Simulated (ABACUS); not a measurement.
Runs of ABACUS 3.10.1 on VO2. It takes space group C2/m (No. 12, monoclinic). Conventional cell: a = 5.024 Å, b = 3.067 Å, c = 5.048 Å, α = 90.00°, β = 107.92°, γ = 90.00°. Around V (site symmetry 2/m) lie 6 O at 1.89 to 2.02 Å. O (site symmetry m) is surrounded by 3 V at 1.89 to 2.02 Å. The cell comes from a database or a generator and needn't be the stable form of this composition.

```csv
spin,mixing share,symmetry key,start moments raised by,gap on the mesh (eV),pressure (GPa),moment (μB),largest force (eV/Å)
"non-collinear, random start",0.4,-1,-,none,-6.7,1.00,0.43
"collinear, ferromagnetic start",0.4,1,1.5 μB,none,-6.7,1.00,0.43
off,0.7,1,-,none,(a),-,0.40
"collinear, ferromagnetic start",0.4,1,-,none,-6.7,1.00,0.43
```

Alike in all rows: task single point; level PBE; potentials or basis PseudoDojo NC SR 0.4.1 PBE standard, DZP LCAO (the cutoffs set its grid); cell as given; k mesh 6 × 6 × 4; cutoff (eV) 1361; smearing fermi-dirac 0.05 eV; the mesh is coarse, so values aren't converged.

Question: Fill in the values left out.

Answer: (a) -8.2.

Caveats: all runs use coarse meshes; the atomic orbitals were generated for these runs and aren't a published set; the basis of atomic orbitals isn't converged, which shifts pressures, moduli and gaps; semilocal functionals often make such compounds metallic where correlation or magnetic order opens a gap, which also shifts bond lengths; an odd number of electrons without spin polarisation forces a metal (some runs); a magnetic or distorted state may lie lower (some runs).

A gap of «none» marks a metal or a gap under the smearing width.

Cost: 4 timed runs behind this (PBE single point; inputs of 3 atoms) took 17 to 90 s of wall time each, on 4 MPI ranks of AMD EPYC (Zen 3). Launch command: `OMP_NUM_THREADS=1 mpirun -np 4 abacus > log`. The hosts were shared with other jobs.
